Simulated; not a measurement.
Set up this calculation, as the native input.

```yaml
Task: single point
Functional: PBE
Potentials_or_basis: built-in PAW
Cutoff: "420 eV (not typed: the program's choice for these potentials)"
k_mesh: 8 × 8 × 2
Occupations: fermi-dirac, width 0.05 eV
Spin: no spin polarisation
```

Crystal: Na2Cl.

```
CELL_PARAMETERS angstrom
3.55609 0.00000 0.00000
0.00000 3.55609 0.00000
0.00000 0.00000 12.59257
ATOMIC_POSITIONS crystal
Cl 0.48274 0.49580 0.64358
Cl 0.50812 0.49525 0.35828
Na 0.50703 0.49729 0.00273
Na 0.01222 0.99082 0.50202
Na 0.00541 0.00816 0.77458
Na 0.00150 0.00120 0.22653
```

The cell comes from a database or a generator and needn't be the stable form of this composition.

The cell isn't the ideal one: atoms moved at random, drawn with an rms of 0.05 Å.

The input as run:

input.yaml

```yaml
crystal:
  lattice:
    - [3.556088, 0.0, 0.0]
    - [0.0, 3.556088, 0.0]
    - [0.0, 0.0, 12.592574]
  atoms:
    - { symbol: Cl, position: [0.482742, 0.495803, 0.643584] }
    - { symbol: Cl, position: [0.508118, 0.495247, 0.358277] }
    - { symbol: Na, position: [0.507033, 0.497289, 0.002729] }
    - { symbol: Na, position: [0.012225, -0.009183, 0.502019] }
    - { symbol: Na, position: [0.005412, 0.008157, 0.774579] }
    - { symbol: Na, position: [0.001497, 0.001198, 0.226531] }
hamiltonian:
  xc: pbe
  pseudopotentials: { kind: paw }
kpoints:
  mp_grid: { grid: [8, 8, 2] }
scf:
  occupations: { method: fermi_dirac, width: 0.05 }
output:
  forces: true
  stress: true
  eigenvalues: true
  write_density: true
  write_potential: true
  elf: true
  volumetric_format: npy
```

Potentials or basis: built-in PAW.

Launch:

```sh
$ dft run input.yaml --threads 2 --pin off --max-ram 5120MiB --backend cpu --events-out ev --progress --plain --runs-dir out
```

It gave:

| Item | Value |
| --- | --- |
| Pressure | 0.1 GPa |
| Largest force | 0.106 eV/Å |
| Band gap on the k mesh | none (metal or under the smearing width) |

Wall time 19 s on 2 threads of Arm Neoverse V1 (shared host), peak memory 0.51 GiB.
